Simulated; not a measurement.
**AlAs under changes of volume**

One of the cells (22.675 Å³/atom); the others are scaled copies at fixed shape and fractional positions:

```
As Al
1.0
     0.00000    2.83040    2.83040
     2.83040    0.00000    2.83040
     2.83040    2.83040    0.00000
As Al
1 1
Direct
  0.75000 0.75000 0.75000
  0.00000 0.00000 0.00000
```

```yaml
Program: an electronic-structure code
Functional: BPBE
Dispersion: D3(BJ)
Potentials_or_basis: built-in PAW
Cutoff: "420 eV (not typed: the program's choice for these potentials)"
k_mesh: 8 × 8 × 8
Occupations: fermi-dirac, width 0.15 eV
Spin: spin-orbit coupling, no magnetisation
```

```csv
volume (Å³/atom),energy over the lowest point (meV/atom),pressure (GPa),gap on the mesh (eV)
21.314,?,?,?
21.768,0.00,-0.2,1.28
22.221,2.83,-1.8,1.32
22.675,9.95,-3.2,1.35
23.128,20.92,-4.5,1.39
23.582,35.33,-5.7,1.42
24.035,52.83,-6.7,1.45
```

Task: What does the run at 21.314 Å³/atom give?

Result: Energy over the lowest point 1.96 meV/atom; pressure 1.6 GPa; gap on the mesh 1.24 eV.

Worked out: A Birch-Murnaghan fit of order 3 (a polynomial in V^(-2/3)) to the other rows has its minimum at 21.72 Å³/atom, just outside them, with B0 = V·E''(V) = 82 GPa and B' = 4.2. It gives 1.95 meV/atom at 21.314 Å³/atom, against the run's 1.96, and -dE/dV = 1.6 GPa, against 1.6. A straight line through the other rows of the gap, of slope 1.72 eV per unit of ln V, extrapolates to 1.25 eV, against the run's 1.24.

Energies are extrapolated to zero smearing.

Caveats: the PAW data sets come from PBE, with cores solved anew for the run's functional, which leaves a small shift of forces and pressure; the dispersion damping was fitted for another functional or another form of the correction.

A mesh can miss the band edges.

Cost: 7 timed runs behind this (BPBE+D3(BJ) single point with spin-orbit coupling; inputs of 2 atoms) took 6.5 to 9.6 s of wall time each (median 6.6 s), on one thread of Arm Neoverse V2. Launch command: `dft run input.yaml --threads 1 --pin off --max-ram 2560MiB --backend cpu --events-out ev --progress --plain --runs-dir out`. The hosts were shared, and the program was a development build.
